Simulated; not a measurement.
# Ta2C (P-3m1): a series of runs, part 2 of 2

### 4 Projected density of states, r2SCAN0 (volume scaled by 0.88)

input.yaml

```yaml
crystal:
  lattice: { a: 2.97633419, b: 2.97633419, c: 4.74005584, alpha: 90.0, beta: 90.0, gamma: 120.0 }
  space_group: 164
  reduce_to_primitive: true
  atoms:
    - { symbol: Ta, wyckoff: "2d", position: [0.6666666667, 0.3333333333, 0.74799] }
    - { symbol: C, wyckoff: "1a", position: [0.0, 0.0, 0.0] }
hamiltonian:
  xc: r2scan0
  pseudopotentials: { kind: paw }
kpoints:
  mp_grid: { grid: [7, 7, 4] }
scf:
  occupations: { method: methfessel_paxton, width: 0.01 }
  n_extra_bands: 7
output:
  forces: true
  stress: true
  eigenvalues: true
  dos: { projected: true, de: 0.05 }
  write_density: true
  write_potential: true
  elf: true
  volumetric_format: npy
```

Potentials or basis: built-in PAW.

Command:

```sh
$ dft run input.yaml --threads 2 --pin off --max-ram 5120MiB --backend cpu --events-out ev --progress --plain --runs-dir out
```

Standard output:

```text
Warning: output.stress: scf.convergence.dr2_threshold = 1e-7 eV (the SCF's general default) is looser than the 3e-10 eV advised for a printed stress (1e-10 eV for each atom of the cell: 3). What an SCF threshold leaves in a stress goes as its square root, and in the free energy as the threshold itself, and one threshold admits the most on a small cell: of the crystals measured, under no hybrid functional and no lock of the moments, on runs that ended without the residual-converged pass, on stresses that held no estimate of that error, the worst erred by over 100 MPa in a component at 1e-7 eV an atom and by under 5 at 1e-10. Set scf.convergence.dr2_threshold to 3e-10 eV or tighter. The threshold is an SCF's pass mark: one that does not reach it within its budget of iterations ends unconverged, or closes short of it on a stop that the run arms, and scf.convergence.dr2_threshold's page says what that costs each kind of run
Warning: output.stress: scf.exx.energy_threshold = 1e-6 eV is looser than the 3e-8 eV advised for a stress under a hybrid functional (1e-8 eV for each atom of the cell: 3). Every SCF of the exchange loop can meet its threshold on dr2 while the loop round them stops early: no threshold on dr2 bounds what that leaves in the stress. Set scf.exx.energy_threshold to 3e-8 eV or tighter. The threshold is the loop's pass mark: a loop that does not reach it within its budget of cycles ends unconverged, and scf.exx.energy_threshold's page has the law
Warning: RAYON_NUM_THREADS=2 ignored (pool sized by the plan → 2); use --threads N
crystal.space_group: 164 is read as P-3m1: the typed cell holds Ta2C1 (Ta 2d, C 1a). Least distances (Å): Ta–Ta 2.912, Ta–C 2.093, C–C 2.976
crystal.space_group generates its sites in this order, which a site index counts, at these fractional coordinates of the primitive cell where crystal.reduce_to_primitive is true, and else of the cell that is read (crystal.supercell repeats the list replica by replica, and crystal.defects acts on that): 0: Ta [0.666667, 0.333333, 0.747990]; 1: Ta [0.333333, 0.666667, 0.252010]; 2: C [0.000000, 0.000000, 0.000000];
scf.n_extra_bands = 7 over 15 filled bands (N_el = 30.0): the run solves 22 bands
Engine: dft, aarch64-unknown-linux-gnu
Pseudopotentials: kind: paw
Pseudopotential: Ta, paw, valence charge 13, recommended cutoff 500 eV (meta_gga), Ta.paw
Pseudopotential: C, paw, valence charge 4, recommended cutoff 500 eV (meta_gga), C.paw
Functional definition: r2SCAN0
  parameter a = 0.25
  parameter k0 = 0.174
  parameter k1 = 0.065
  parameter a1 = 4.9479
  exchange = (1 - a)*r2scan_x(k0 = k0, k1 = k1, a1 = a1) + a*exact_x
  correlation = r2scan_c
Crystal: 3 atoms, lattice volume = 36.364 Å³
Basis set: ecut = 500 eV, 941 PW (Γ), exchange–correlation on 96×96×144 points (64 copies of the dense FFT grid, shifted against one another)
Bands: 22, of which v1, the nominal top of the filled ones, is band 15 counted from 1 (14 counted from 0)
Symmetry: 12 space group operations
Space group: P-3m1 (ITA 164), of the structure as read, at distance tolerance 3.3e-5 Å
k-points: 28 of 196
Non-local potential: Ta, projectors of the file, l = 0: 3, l = 1: 2, l = 2: 2, l = 3: 1
Non-local potential: C, projectors of the file, l = 0: 2, l = 1: 2, l = 2: 1
PAW form: soft (Blöchl's): semilocal exchange-correlation on the pseudo side does not see the compensation charge
PAW frozen core: Ta, regenerated for the run's functional, and the local potential with it (the file was generated under x = pbe(κ = 0.804, μ = 0.2195149727645171), c = pbe(β = 0.06672455060314922))
[... 65 lines left out ...]
Free energy (F): -20133.202724 eV
Frozen-core exchange: fock
Harris-Foulkes:  -20133.202724 eV  (|F-HF|=3.64e-12)
Internal energy: -20133.202648 eV  (E = F + TS)
E sigma→0 (E₀):  -20133.202705 eV
Entropy (-TS):   -0.000076 eV (-0.025 meV/atom)
Fermi energy:    21.405817 eV
--- Per-component energies (eV) ---
  E_band       = -195.087173
  E_kinetic    = 836.216888
  E_local      = -1027.665915  (includes V_loc(G=0)·N_el)
  E_nonlocal   = 61.434875
  E_hartree    = 368.056120
  E_xc         = -358.942506
  E_vxc        = -396.682419  (∫ρ·V_xc dr)
  E_exx        = -94.780399  (= α·E_x^exact, valence–valence)
  E_paw        = -16948.129121  (= ΣΔE_a)
  E_vpaw       = -232.813375  (= ΣTr[D̂ρ^β])
  E_aug_tail   = 0.000171  (compensation charges beyond the density's cutoff)
  E_vtau       = 17.871122  (kinetic-family band-sum trace: ∫τ·v_τ [+ j·A + Jᵃ·Aᵃ] dr)
  E_ewald      = -2961.628933
  E_core_change = -7.763828  (= ΣΔE_core)
  E_smearing   = -0.000076  (= −TS)
  E_closure    = 0.000000  (closes the sum)
  Σ components = -20133.202724   (vs F -20133.202724, Δ=0.00e0)
--- Forces (eV/Å), atoms counted from 1 ---
  atom   1  Ta    -0.00000000     0.00000000    -1.72825997
  atom   2  Ta     0.00000000    -0.00000000     1.72825997
  atom   3  C      0.00000000     0.00000000     0.00000000
  max |Σ_I F_I| component: 4.44e-16 eV/Å
--- Stress (GPa, compression-positive) ---
       46.407013       0.000000       0.000000
        0.000000      46.407013      -0.000000
        0.000000      -0.000000      48.229664
  P = ⅓ Tr σ = 47.0146 GPa (470.146 kbar)
--- Band table (eV; the first three rows and the last of 28) ---
  k-point 0: bands = ["-51.7887", "-51.6383", "-17.4378", "-16.1171", "-16.1171", "-15.9438", "-15.9438", "-15.8384", "4.8442", "11.8933", "15.9114", "15.9114", "17.0652", "21.1070", "22.3633", "22.3633", "23.3005", "23.3005", "25.0556", "25.0556", "25.0798", "30.5889"]
  k-point 1: bands = ["-51.7668", "-51.6605", "-17.2255", "-16.0921", "-16.0921", "-16.0914", "-15.9686", "-15.9686", "5.1973", "11.5043", "15.7203", "15.7203", "17.3878", "20.0461", "21.7579", "21.7579", "24.0999", "24.0999", "26.0809", "26.0809", "26.2301", "29.2020"]
  k-point 2: bands = ["-51.7145", "-51.7134", "-16.7633", "-16.5948", "-16.0399", "-16.0399", "-16.0202", "-16.0202", "5.6003", "11.0469", "15.5594", "15.5594", "18.3601", "18.6056", "20.9398", "20.9398", "25.5991", "25.5991", "26.6932", "26.6932", "27.2062", "28.3681"]
  k-point 27: bands = ["-51.6240", "-51.6234", "-17.1524", "-17.1145", "-16.7567", "-16.6925", "-16.0922", "-16.0882", "7.0824", "13.2649", "13.6143", "15.2351", "18.7367", "19.0240", "19.1288", "22.8280", "23.9563", "26.5193", "27.8461", "29.1678", "30.7157", "31.5682"]
```

Wall time 36 s (2 threads of Arm Neoverse V2, shared host); peak memory 1.5 GiB.

Results:

- Free energy: -20133.2027 eV
- Pressure: 47.0 GPa
- Largest force: 1.728 eV/Å
- Band gap on the k mesh: none (metal or under the smearing width)
- Density of states at the Fermi level: 0.12 states/eV per cell

Forces in eV/Å, atoms in the order of the input:
```
Ta   0.000  0.000 -1.728
Ta   0.000  0.000  1.728
C    0.000  0.000  0.000
```

States per cell in windows of 1 eV (zero at the Fermi level; states under -8 eV left out):
| from (eV) | total | Ta 5d | C 2p | Ta 6s | Ta 5p | C 2s | Ta 5s |
| --- | --- | --- | --- | --- | --- | --- | --- |
| -8.0 | 0.48 | 0.20 | 0.22 | 0.04 | 0.01 | 0.01 | 0.01 |
| -7.0 | 2.30 | 0.98 | 1.14 | 0.08 | 0.07 | 0.01 | 0.01 |
| -6.0 | 1.29 | 0.59 | 0.66 | 0.00 | 0.02 | 0.00 | 0.00 |
| -5.0 | 0.85 | 0.71 | 0.03 | 0.07 | 0.01 | 0.01 | 0.00 |
| -4.0 | 1.83 | 1.34 | 0.12 | 0.23 | 0.05 | 0.04 | 0.00 |
| -3.0 | 1.49 | 1.16 | 0.13 | 0.09 | 0.04 | 0.01 | 0.00 |
| -2.0 | 1.51 | 1.15 | 0.13 | 0.12 | 0.03 | 0.04 | 0.00 |
| -1.0 | 0.25 | 0.22 | 0.01 | 0.01 | 0.00 | 0.00 | 0.00 |
| 0.0 | 0.38 | 0.35 | 0.02 | 0.00 | 0.00 | 0.00 | 0.00 |
| 1.0 | 0.86 | 0.78 | 0.05 | 0.01 | 0.00 | 0.00 | 0.00 |
| 2.0 | 1.13 | 0.97 | 0.11 | 0.01 | 0.00 | 0.00 | 0.00 |
| 3.0 | 1.69 | 1.43 | 0.17 | 0.03 | 0.00 | 0.01 | 0.00 |
| 4.0 | 1.46 | 1.21 | 0.16 | 0.02 | 0.00 | 0.02 | 0.00 |
| 5.0 | 1.94 | 1.64 | 0.19 | 0.04 | 0.00 | 0.01 | 0.00 |
| 6.0 | 1.77 | 1.45 | 0.18 | 0.06 | 0.00 | 0.02 | 0.00 |
| 7.0 | 1.39 | 1.04 | 0.17 | 0.07 | 0.00 | 0.06 | 0.00 |

Caveat: the PAW data sets come from PBE, with cores solved anew for the run's functional, which leaves a small shift of forces and pressure; the thresholds are loose for stress. The run has no spin-orbit coupling, so splittings on Ta are missing.

### 5 The runs side by side

```tsv
task	level	potentials or basis	spin	cell	k mesh	cutoff (eV)	smearing	points for each segment of the path	other keys	gap on the mesh (eV)	pressure (GPa)	largest force (eV/Å)
band structure	PBEsol	built-in PAW	SOC, no magnetisation	atoms moved at random, drawn with an rms of 0.15 Å	8 × 8 × 4	400	gaussian 0.15 eV	14	scf.occupations.method = gaussian; scf.occupations.width = 0.15; …	none	-0.8	2.87
band structure	r2SCAN+rVV10	built-in PAW earlier set	off	as given	10 × 10 × 6	820	fermi-dirac 0.15 eV	14	scf.mixing.preconditioner = resta; …	none	-0.6	0.26
projected density of states	r2SCAN0	built-in PAW	off	volume scaled by 0.88	7 × 7 × 4	500	methfessel-paxton 0.01 eV	-	-	none	47.0	1.73
```

Caveats: the PAW data sets come from PBE, with cores solved anew for the run's functional, which leaves a small shift of forces and pressure; the cutoff lies under the one recommended for these potentials (some runs); spin-orbit coupling is left out, which moves the levels of the heavy elements (some runs); pairwise dispersion overbinds metals, which lowers pressure and volume (some runs); the thresholds are loose for stress (some runs).

Total energies depend on the potentials used, so only differences within one code and one set of settings carry meaning.
